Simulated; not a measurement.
# CdTe (P6_3mc): a series of runs, part 2 of 2

Earlier steps stand in the parts before.

## (4) Band structure, PBEsol

Contents of input.yaml:

```yaml
crystal:
  lattice:
    - [4.6332671542, 0.0, 0.0]
    - [-2.3166335771, 4.012527058, 0.0]
    - [0.0, 0.0, 7.60243218]
  atoms:
    - { symbol: Te, position: [0.6666666667, 0.3333333333, 0.87463544] }
    - { symbol: Te, position: [0.3333333333, 0.6666666667, 0.37463544] }
    - { symbol: Cd, position: [0.6666666667, 0.3333333333, 0.50036456] }
    - { symbol: Cd, position: [0.3333333333, 0.6666666667, 0.00036456] }
kpoints:
  mp_grid: { grid: [7, 7, 4] }
  band_path:
    path:
      - [0.0, 0.0, 0.0]
      - [0.5, 0.0, 0.0]
      - [0.3333333333, 0.3333333333, 0.0]
      - [0.0, 0.0, 0.0]
      - [0.0, 0.0, 0.5]
      - [0.5, 0.0, 0.5]
      - [0.3333333333, 0.3333333333, 0.5]
      - [0.0, 0.0, 0.5]
    npoints: 10
scf:
  occupations: { method: fermi_dirac, width: 0.05 }
hamiltonian:
  xc: pbesol
  pseudopotentials: { kind: all_electron, datasets: crystal }
output:
  forces: true
  stress: true
  eigenvalues: true
```

Potentials or basis: all-electron PAW datasets made for the crystal.

Command:

```sh
$ dft run input.yaml --threads 2 --pin off --max-ram 8192MiB --backend cpu --events-out ev --progress --plain --runs-dir out
```

It took 69 s on 2 threads of Intel Xeon at 2.50GHz (Skylake/Cascade Lake), shared host; peak memory 0.89 GiB.

Results (log left out):

| Property | Result |
| --- | --- |
| Free energy | -673943.5301 eV |
| Pressure | -1.3 GPa |
| Largest force | 0.006 eV/Å |
| Band gap on the k mesh | 0.59 eV, direct |
| Band gap along the path | 0.59 eV, direct |

Forces in eV/Å, atoms in the order of the input:
```
Te   0.000  0.000  0.006
Te   0.000  0.000  0.006
Cd   0.000  0.000 -0.006
Cd   0.000  0.000 -0.006
```

Levels at the corners of the path, in eV from the valence-band top:
| point | band 15 | band 16 | band 17 | band 18 | band 19 | band 20 | band 21 | band 22 |
| --- | --- | --- | --- | --- | --- | --- | --- | --- |
| Γ | -0.75 | -0.07 | 0.00 | 0.00 | 0.59 | 1.54 | 4.52 | 4.52 |
| M | -2.58 | -1.76 | -1.35 | -0.74 | 2.40 | 2.56 | 4.04 | 5.15 |
| K | -2.88 | -1.86 | -1.86 | -1.68 | 3.33 | 4.00 | 4.00 | 6.28 |
| Γ | -0.75 | -0.07 | 0.00 | 0.00 | 0.59 | 1.54 | 4.52 | 4.52 |
| A | -0.40 | -0.40 | -0.40 | -0.40 | 1.90 | 1.90 | 4.96 | 4.96 |
| L | -1.36 | -1.36 | -1.30 | -1.30 | 2.18 | 2.18 | 3.78 | 3.78 |
| H | -2.35 | -2.35 | -1.11 | -1.11 | 2.80 | 2.80 | 4.96 | 4.96 |
| A | -0.40 | -0.40 | -0.40 | -0.40 | 1.90 | 1.90 | 4.96 | 4.96 |

Caveat: spin-orbit coupling is left out, which moves the levels of the heavy elements. Expect the measured gap to be larger: semilocal functionals such as PBEsol lack the derivative discontinuity.

## (5) Band structure, PBEsol

Edit input.yaml of step 4 so:

```diff
@@ -27,3 +27,6 @@
   xc: pbesol
-  pseudopotentials: { kind: all_electron, datasets: crystal }
+  pseudopotentials:
+    kind: all_electron
+    lapw: { basis_error: 0.002 }
+    dirac_shells: { Cd: ["3p", "3d"], Te: ["3p", "3d"] }
 output:
```

Potentials or basis: all-electron LAPW, inner shells corrected to Dirac's equation.

Command:

```sh
$ dft run input.yaml --threads 2 --pin off --max-ram 8192MiB --backend cpu --events-out ev --progress --plain --runs-dir out
```

Standard output:

```text
Warning: RAYON_NUM_THREADS=2 ignored (pool sized by the plan → 2); use --threads N
LAPW: plane waves up to 7.712 Å⁻¹, error target 2.0e-3 eV per atom; small_component_spin mean_spin; Cd in spheres of 1.434 Å, 20 of its electrons in bands, Dirac shells [2p, 3p, 3d]; Te in spheres of 1.406 Å, 24 of its electrons in bands, Dirac shells [2p, 3p, 3d] (how accurate: hamiltonian.pseudopotentials.lapw.basis_error, Limitations)
Engine: dft, x86_64-unknown-linux-gnu
Pseudopotentials: kind: all_electron
Pseudopotential: Te, LAPW, valence charge 24, lapw/all_electron/scalar/gaussian/Te, Koelling and Harmon's equation with Dirac's for 2p 3p 3d, gaussian nucleus
[... 56 lines left out ...]
  P = ⅓ Tr σ = -1.2471 GPa (-12.471 kbar)
--- Band table (eV; the first three rows and the last of 24) ---
  k-point 0: bands = ["-150.2151", "-150.2151", "-100.3179", "-100.3179", "-100.3155", "-100.3155", "-100.3155", "-100.3155", "-93.7770", "-93.7770", "-54.8702", "-54.8702", "-54.8702", "-54.8702", "-54.8700", "-54.8700", "-27.7769", "-27.7769", "-27.7751", "-27.7751", "-27.7750", "-27.7750", "-27.7684", "-27.7684", "-27.7681", "-27.7681", "-2.8925", "-2.5194", "-0.0102", "-0.0044", "-0.0044", "0.0385", "0.0385", "0.2098", "0.2098", "0.2394", "0.2394", "0.5408", "3.8569", "7.3859", "7.3859", "8.0637", "8.1352", "8.1352", "8.7214", "9.6750", "12.6533", "12.6533", "12.8617", "13.8014", "13.8014", "15.2841", "15.5113"]
  k-point 1: bands = ["-150.2151", "-150.2151", "-100.3179", "-100.3179", "-100.3155", "-100.3155", "-100.3155", "-100.3155", "-93.7770", "-93.7770", "-54.8702", "-54.8702", "-54.8702", "-54.8702", "-54.8700", "-54.8700", "-27.7769", "-27.7769", "-27.7751", "-27.7751", "-27.7750", "-27.7750", "-27.7683", "-27.7683", "-27.7681", "-27.7681", "-2.8366", "-2.5716", "0.0008", "0.0008", "0.0288", "0.0311", "0.0311", "0.2151", "0.2151", "0.2361", "0.2361", "0.3957", "4.3198", "6.8479", "7.4839", "7.4839", "8.0113", "8.0113", "9.7158", "9.7945", "12.6225", "12.7658", "12.7658", "13.5472", "13.5472", "14.6534", "15.5350"]
  k-point 2: bands = ["-150.2151", "-150.2151", "-100.3179", "-100.3179", "-100.3155", "-100.3155", "-100.3155", "-100.3155", "-93.7770", "-93.7770", "-54.8702", "-54.8702", "-54.8702", "-54.8702", "-54.8700", "-54.8700", "-27.7769", "-27.7769", "-27.7750", "-27.7750", "-27.7750", "-27.7750", "-27.7682", "-27.7682", "-27.7682", "-27.7682", "-2.7024", "-2.7024", "0.0148", "0.0148", "0.0148", "0.0148", "0.1649", "0.1649", "0.2266", "0.2266", "0.2266", "0.2266", "5.4386", "5.4386", "7.7349", "7.7349", "7.7349", "7.7349", "10.0370", "10.0370", "13.0951", "13.0951", "13.0951", "13.0951", "13.2447", "13.2447", "16.0921"]
  k-point 23: bands = ["-150.2151", "-150.2151", "-100.3179", "-100.3179", "-100.3155", "-100.3155", "-100.3155", "-100.3155", "-93.7769", "-93.7769", "-54.8703", "-54.8703", "-54.8703", "-54.8703", "-54.8700", "-54.8700", "-27.7767", "-27.7767", "-27.7751", "-27.7751", "-27.7750", "-27.7750", "-27.7682", "-27.7682", "-27.7681", "-27.7681", "-2.4374", "-2.4374", "0.0800", "0.0800", "0.0885", "0.0885", "0.2007", "0.2007", "0.2214", "0.2214", "0.6497", "0.6497", "4.0320", "4.0320", "5.9078", "5.9078", "6.9981", "6.9981", "10.9378", "10.9378", "13.0386", "13.0386", "13.5576", "13.5576", "14.7979", "14.7979", "16.5241"]
```

bands.tsv:

```text
[... 85 lines left out ...]
```

Wall time 74 s (2 threads of Intel Xeon at 2.50GHz (Skylake/Cascade Lake), shared host); peak memory 0.51 GiB.

What came out:

```
Free energy             : -674139.2093 eV
Pressure                : -1.2 GPa
Largest force           : 0.006 eV/Å
Band gap on the k mesh  : 0.59 eV, direct
Band gap along the path : 0.59 eV, direct
```

Forces in eV/Å, atoms in the order of the input:
```
Te   0.000  0.000  0.006
Te   0.000  0.000  0.006
Cd   0.000  0.000 -0.006
Cd   0.000  0.000 -0.006
```

Levels at the corners of the path, in eV from the valence-band top:
| point | band 42 | band 43 | band 44 | band 45 | band 46 | band 47 |
| --- | --- | --- | --- | --- | --- | --- |
| Γ | -0.07 | 0.00 | 0.00 | 0.59 | 1.54 | 4.52 |
| M | -1.76 | -1.35 | -0.74 | 2.40 | 2.56 | 4.04 |
| K | -1.86 | -1.86 | -1.68 | 3.33 | 4.00 | 4.00 |
| Γ | -0.07 | 0.00 | 0.00 | 0.59 | 1.54 | 4.52 |
| A | -0.40 | -0.40 | -0.40 | 1.90 | 1.90 | 4.96 |
| L | -1.36 | -1.30 | -1.30 | 2.18 | 2.18 | 3.78 |
| H | -2.36 | -1.11 | -1.11 | 2.80 | 2.80 | 4.96 |
| A | -0.40 | -0.40 | -0.40 | 1.90 | 1.90 | 4.96 |

Caveat: spin-orbit coupling is left out, which moves the levels of the heavy elements. PBEsol gaps usually lie below the measured ones, often by a third to a half.

## (6) Summary

```tsv
potentials or basis	cutoff (eV)	basis error allowed	gap on the mesh (eV)	pressure (GPa)	largest force (eV/Å)
all-electron LAPW, scalar-relativistic	227	0.002 eV/atom	0.59	-1.3	0.01
all-electron LAPW, non-relativistic	226	0.002 eV/atom	1.73	0.3	-
all-electron PAW datasets made for the crystal	240	-	0.59	-1.3	0.01
all-electron LAPW, inner shells corrected to Dirac's equation	227	0.002 eV/atom	0.59	-1.2	0.01
```

Alike in all rows: task band structure; level PBEsol; no spin polarisation; cell as given; k mesh 7 × 7 × 4; smearing fermi-dirac 0.05 eV.

Caveats: spin-orbit coupling is left out, which moves the levels of the heavy elements; relativity is left out, which matters for the heavier elements (some runs).

Compare energies only between runs with the same functional and basis.
